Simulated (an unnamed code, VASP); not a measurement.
Given: the input of a run of VASP 6.6.1 on W2C.

Contents of POSCAR:

```
W2C
1.0
    3.0700456420      0.0000000000      0.0000000000
   -1.5350228210      2.6587375167      0.0000000000
    0.0000000000      0.0000000000      4.6784280000
W C
2 1
Direct
    0.6666666667      0.3333333333      0.2536690000
    0.3333333333      0.6666666667      0.7463310000
    0.0000000000      0.0000000000      0.0000000000
```

The input INCAR.step1:

```
PREC = Accurate
ENCUT = 520
EDIFF = 1E-5
ISMEAR = -1
SIGMA = 0.05
LREAL = False
LASPH = True
NELM = 80
ALGO = Normal
ISIF = 2
LWAVE = True
LCHARG = False
NBANDS = 23
GGA = PE
```

File INCAR.step2:

```
PREC = Accurate
ENCUT = 520
EDIFF = 1E-6
ISMEAR = -1
SIGMA = 0.05
LREAL = False
LASPH = True
NELM = 80
ALGO = Normal
ISIF = 2
LWAVE = False
LCHARG = False
GGA = PE
LHFCALC = True
HFSCREEN = 0.2
AEXX = 0.3
PRECFOCK = Fast
NBANDS = 23
ISTART = 1
```

File KPOINTS:

```
regular mesh
0
Gamma
  5 5 3
```

Potentials or basis: VASP PAW PBE potentials, release 64 (W_sv, C).

The run is started by

```console
$ cat potpaw_PBE.64/W_sv/POTCAR potpaw_PBE.64/C/POTCAR > POTCAR
$ cp INCAR.step1 INCAR
$ mpirun -np 1 vasp_std > vasp.out
$ cp INCAR.step2 INCAR
$ mpirun -np 1 vasp_std > vasp.out
```

Question: Translate it to the unnamed code. Potentials there: unnamed-code PAW.

Answer: As run (the cutoff follows the program's own potentials):

The input input.yaml:

```yaml
crystal:
  lattice:
    - [3.070045642, 0.0, 0.0]
    - [-1.535022821, 2.6587375167, 0.0]
    - [0.0, 0.0, 4.678428]
  atoms:
    - { symbol: W, position: [0.6666666667, 0.3333333333, 0.253669] }
    - { symbol: W, position: [0.3333333333, 0.6666666667, 0.746331] }
    - { symbol: C, position: [0.0, 0.0, 0.0] }
hamiltonian:
  xc: { exchange: pbe, correlation: pbe, exx: { coeff: 0.3, omega: 0.2 } }
  pseudopotentials: { kind: paw }
kpoints:
  mp_grid: { grid: [5, 5, 3] }
scf:
  occupations: { method: fermi_dirac, width: 0.05 }
output:
  forces: true
  stress: true
  eigenvalues: true
```

Potentials or basis: unnamed-code PAW.

Launch:

```console
$ dft run input.yaml --threads 2 --pin off --max-ram 5632MiB --backend cpu --events-out ev --progress --plain --runs-dir out
```

Both were run:

|  | VASP | unnamed code | unnamed code less VASP |
| --- | --- | --- | --- |
| gap on the k mesh at the Fermi level (eV) | none | none | - |
| pressure (GPa) | -12.0 | -11.9 | +0.15 |
| largest component of the traceless stress (GPa) | 0.69 | 0.80 | +0.103 |
| rms of the force components (eV/Å) | 0.369 | 0.387 | +0.0178 |

Atom by atom the forces differ by 0.018 eV/Å (rms over components). A gap of «none» marks a metal or a gap that the smearing closes.

Caveats: the k mesh is coarse (spacing up to 0.47 Å⁻¹), so the values aren't converged, least of all with exact exchange; the PAW data sets were made with another functional, which shifts forces and pressure a little (VASP); the PAW data sets come from PBE, with cores solved anew for the run's functional, which leaves a small shift of forces and pressure (unnamed code); the thresholds are loose for stress (unnamed code). The runs have no spin-orbit coupling, so splittings on W are missing.

How long it took:

|  | VASP | unnamed code |
| --- | --- | --- |
| wall time | not given | 12 s |
| run on | 1 core | 2 threads |
| processor | Intel Xeon Platinum 8488C (Sapphire Rapids) | AMD EPYC 7R13 (Zen 3) |
| GPUs | none | 1 NVIDIA H100 GPU |
| launch command | `mpirun -np 1 vasp_std > vasp.out` | not recorded |

Each run was timed once on a host shared with other jobs, which can slow it. A run may also have computed things that aren't shown. The unnamed code was a development build.
